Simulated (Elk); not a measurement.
An Elk run on ScRu with settings drawn from a wide range, so not all are converged; totals and levels move with the basis, and no second program has checked them. Level of theory: DFT, Wu-Cohen GGA, all-electron APW+lo, Dirac cores, scalar-relativistic bands with second-variational spin-orbit coupling in Elk 11.2.3 with local patches. Elk's input is in atomic units.

Command: `OMP_NUM_THREADS=1 elk` The run took 0.02 s on 1 thread of Arm Neoverse V1 (shared host), peak memory 0.04 GiB.

```
tasks
  0
  110
  115

xctype
  26

rgkmax
  8.5

gmaxvr
  18

lmaxapw
  8

lmaxo
  5

lmaxi
  4

nrmtscf
  1

nempty
  8

epspot
  1e-05

epsengy
  0.0001

maxscl
  100

swidth
  0.0005

stype
  0

lradstp
  4

mixtype
  3

hmaxvr
  4

tforce
  .true.

spinorb
  .true.

sppath
  './'

avec
  6.01216878284 0.00000000000 0.00000000000
  0.00000000000 6.01216878284 0.00000000000
  0.00000000000 0.00000000000 6.01216878284

atoms
  2
  'Sc.in'
  1
  0.500000000000 0.500000000000 0.500000000000   0.000 0.000 0.000
  'Ru.in'
  1
  0.000000000000 0.000000000000 0.000000000000   0.000 0.000 0.000

ngridk
  8 8 8
```

Muffin-tin radii in the species files: Sc 2.09, Ru 2.26 bohr.

The geometry is COD entry 1523180, unchecked; take it as a test cell. The listed cell was then made from it by scaling, straining or moving an atom.

Problem. What does the run give?

Solution. It refused before any iteration.
```
Error(init0): requested spin-polarised run with spin-unpolarised
 exchange-correlation functional
```
